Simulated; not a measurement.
**TaC: strain and displacement**

```yaml
crystal:
  lattice:
    - [0.00000, 2.22700, 2.22700]
    - [2.22700, 0.00000, 2.22700]
    - [2.22700, 2.22700, 0.00000]
  atoms:
    - { symbol: Ta, position: [0.00000, 0.00000, 0.00000] }
    - { symbol: C, position: [0.50000, 0.50000, 0.50000] }
```

Atoms are numbered in the order listed.

The conventional cell has a = 4.454 Å, b = 4.454 Å, c = 4.454 Å, α = 90.00°, β = 90.00°, γ = 90.00°. Ta (atom 1) has 6 C at 2.23 Å as nearest neighbours. Around C (atom 2) lie 6 Ta at 2.23 Å.

The geometry is COD entry 9008731, unchecked; take it as a test cell.

Spin polarisation is left out, and whether a magnetic state lies lower isn't shown here.

Spin–orbit coupling is left out, though it moves levels of the heavy atoms by tenths of an eV or more.

Computed with DFT, LDA, all-electron LAPW, scalar-relativistic.

Settings: a Γ-centred 16×16×16 k mesh, Fermi–Dirac smearing of 0.05 eV, basis error target 1 meV/atom, no spin polarisation.

The unchanged cell is at -9.40 GPa.

In a metal, stresses and small energies carry noise from the k mesh.

x, y and z are the Cartesian axes of the cell as listed; fractional coordinates follow a strain, and an engineering shear is twice the off-diagonal strain component.

Q: One change gave: energy change +2 meV/atom; stress change (xx, yy, zz, yz, xz, xy) 0.04, 0.04, 0.04, -1.97, -1.97, -1.97 GPa, compression positive. Which change was it?
A. equal xy, yz and zx engineering shear strains of +2 %
B. equal xy, yz and zx engineering shear strains of -2 %
C. equal xy, yz and zx engineering shear strains of +1 %
D. equal xy, yz and zx engineering shear strains of -1 %

A: C. For equal xy, yz and zx engineering shear strains of -2 %: energy change +8 meV/atom; stress change (xx, yy, zz, yz, xz, xy) 0.15, 0.15, 0.15, 3.80, 3.80, 3.80 GPa, compression positive. For equal xy, yz and zx engineering shear strains of -1 %: energy change +2 meV/atom; stress change (xx, yy, zz, yz, xz, xy) 0.04, 0.04, 0.04, 1.92, 1.92, 1.92 GPa, compression positive. For equal xy, yz and zx engineering shear strains of +2 %: energy change +8 meV/atom; stress change (xx, yy, zz, yz, xz, xy) 0.16, 0.16, 0.16, -3.93, -3.93, -3.93 GPa, compression positive.

Timing: 5 timed runs behind this (inputs of 2 atoms) took 49 s to 1.8 min of wall time each (median 1.7 min), on one thread of Arm Neoverse V2 or Intel Xeon Platinum 8488C (Sapphire Rapids). Launch command: `dft run input.yaml --threads 1 --pin off --max-ram 3072MiB --backend cpu --events-out ev --progress --plain --runs-dir out`. The hosts were shared, so the times are rough. The program was a development build.
